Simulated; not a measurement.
Crystal: InTe.

```
CELL_PARAMETERS angstrom
0.00000 3.08000 3.08000
3.08000 0.00000 3.08000
3.08000 3.08000 0.00000
ATOMIC_POSITIONS crystal
Te 0.50000 0.50000 0.50000
In 0.00000 0.00000 0.00000
```

```yaml
Program: an electronic-structure code
Task: relaxation of cell and atoms
Functional: RPBE
Potentials_or_basis: all-electron LAPW, scalar-relativistic
Basis_error_allowed: 0.001 eV/atom
k_mesh: 8 × 8 × 8
Occupations: fermi-dirac, width 0.05 eV
Spin: no spin polarisation
```

At the start: volume 29.22 Å³/atom.

Q: Where does the relaxation end?

A: Over 5 steps the energy falls by 42.5 meV/atom and the volume is 32.44 Å³/atom (+11.0 %); space group Fm-3m (No. 225, to 0.05 Å).

Step by step:
```tsv
step	energy change (eV)	largest force (eV/Å)	volume (Å³)
1	0.0000	0.0000	58.44
2	-0.0808	0.0000	66.57
3	-0.0849	0.0000	65.23
4	-0.0851	0.0000	64.89
5	-0.0851	0.0000	64.89
```

Final structure:
```cif
data_structure
_symmetry_space_group_name_H-M 'P 1'
_symmetry_Int_Tables_number 1
_cell_length_a 4.5105
_cell_length_b 4.5105
_cell_length_c 4.5105
_cell_angle_alpha 60.000
_cell_angle_beta 60.000
_cell_angle_gamma 60.000
_cell_volume 64.89
loop_
_atom_site_label
_atom_site_type_symbol
_atom_site_fract_x
_atom_site_fract_y
_atom_site_fract_z
_atom_site_occupancy
Te1 Te 0.50000 0.50000 0.50000 1
In1 In 0.00000 0.00000 0.00000 1
```

Caveat: the volume moved by +11 % from the deposited cell, more than functionals usually miss.

The RPBE cell relaxation behind this (2 atoms in its input) needed 30 s on one thread of Arm Neoverse V1, with a peak memory of 0.34 GiB. The command was `dft run input.yaml --threads 1 --pin off --max-ram 3072MiB --backend cpu --events-out ev --progress --plain --runs-dir out`. The host was shared, and the program was a development build.
